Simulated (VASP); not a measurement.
Crystal: HCl.

```xyz
2
Lattice="0.0000 2.6750 2.8550 2.5150 0.0000 2.8550 2.5150 2.6750 0.0000" Properties=species:S:1:pos:R:3 pbc="T T T"
H     0.0000    0.0000    0.0000
Cl    2.5150    2.6750    2.8550
```

- Program: VASP 6.6.1
- Task: relaxation of cell and atoms
- Functional: PBE
- Potentials or basis: VASP PAW PBE potentials, release 64 (H, Cl)
- Cutoff: 520 eV
- k mesh: 9 × 9 × 9
- Occupations: gaussian, width 0.1 eV
- Spin: no spin polarisation

At the start: pressure -9.3 GPa; volume 19.21 Å³/atom.

**Question.** How do energy, volume and symmetry change on relaxing?

**Answer.** Over 41 steps the energy falls by 1236.6 meV/atom and the volume is 20.62 Å³/atom (+7.4 %); space group Fmmm (No. 69, to 0.05 Å).

The path:
```tsv
step	energy change (eV)	largest force (eV/Å)	pressure (GPa)	volume (Å³)
1	0.0000	0.0000	-9.25	38.41
3	-0.8102	0.0000	29.77	18.23
5	-1.0236	0.0000	11.56	20.82
7	-1.3738	0.0000	14.11	20.83
9	-1.4046	0.0000	16.32	20.58
11	-1.4387	0.0000	22.45	19.98
13	-1.6702	0.0000	31.01	21.80
15	-2.1099	0.0000	13.38	24.61
17	-2.2958	0.0000	-4.94	40.91
19	-2.3840	0.0000	-1.57	33.78
21	-2.4572	0.0000	1.67	36.86
23	-2.4647	0.0000	0.85	37.99
25	-2.4697	0.0000	-0.15	40.56
27	-2.4705	0.0000	0.11	41.04
29	-2.4717	0.0000	-0.26	42.03
31	-2.4722	0.0000	-0.02	42.09
33	-2.4727	0.0000	-0.17	42.14
35	-2.4729	0.0000	-0.03	41.93
37	-2.4730	0.0000	-0.01	41.76
39	-2.4731	0.0000	-0.03	41.46
41	-2.4731	0.0000	0.02	41.24
```

Final structure:
```xyz
2
Lattice="0.0000 3.5990 3.7252 1.5381 0.0000 3.7252 1.5381 3.5990 0.0000" Properties=species:S:1:pos:R:3 pbc="T T T"
H     0.0000    0.0000    0.0000
Cl    1.5381    3.5990    3.7252
```

Time and hardware: the PBE cell relaxation behind this (2 atoms in its input) took 12 min (wall time) on one MPI rank of Intel Xeon Platinum 8259CL (Skylake/Cascade Lake). Command: `mpirun -np 1 vasp_std > vasp.out`. The host was shared, so the time is rough.
